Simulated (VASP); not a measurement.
Runs of VASP 6.6.1 on Li2S. It takes space group Fm-3m (No. 225, cubic). The conventional cell has a = 5.689 Å, b = 5.689 Å, c = 5.689 Å, α = 90.00°, β = 90.00°, γ = 90.00°. Around S (site symmetry m-3m) lie 8 Li at 2.46 Å. Li (site symmetry -43m) has 4 S at 2.46 Å as nearest neighbours. 

| task | level | potentials or basis | cell | cutoff (eV) | smearing | atoms held fixed (from 0) | gap on the mesh (eV) | pressure (GPa) |
| --- | --- | --- | --- | --- | --- | --- | --- | --- |
| relaxation of the atoms | LDA | VASP PAW LDA potentials, release 64 (S, Li) | atoms relaxed from: atoms moved at random, drawn with an rms of 0.05 Å | 500 | tetrahedron | - | 3.17 | -2.3 |
| relaxation of the atoms | PBEsol+rVV10 | VASP PAW PBE potentials, release 54 (S, Li) | atoms relaxed from: cell strained at random at fixed volume | 500 | gaussian 0.05 eV | [0] | 2.99 | -0.7 |
| single point | PBEsol | VASP PAW PBE potentials, release 64 (S, Li_sv) | as given | 520 | gaussian 0.05 eV | - | (a) | - |
| core levels | AM05 | VASP PAW PBE potentials, release 64 (S, Li_sv) | as given | 520 | tetrahedron | - | 3.33 | - |

Alike in all rows: no spin polarisation; k mesh 8 × 8 × 8.

Fill in the values left out.

(a) 3.22.

Caveats: the PAW data sets were made with another functional, which shifts forces and pressure a little (some runs); the cutoff is under 1.25 times the usual one of these potentials, so pressure, stress and relaxed cells hold a basis-set (Pulay) error (some runs).

A k mesh can miss the band edges.

The runs don't all hold the same shells in valence.

Timing: 4 timed runs behind this (inputs of 3 atoms) took 9 s to 2.6 min of wall time each, on one MPI rank of AMD EPYC 9R45 (Zen 5). For example: PBEsol single point, 9 s; LDA relaxation, 2.6 min. Launch command of the longest: `mpirun -np 1 vasp_std > vasp.out`. The times give a sense of scale, and aren't a controlled comparison. The hosts were shared with other jobs, which can slow a run.
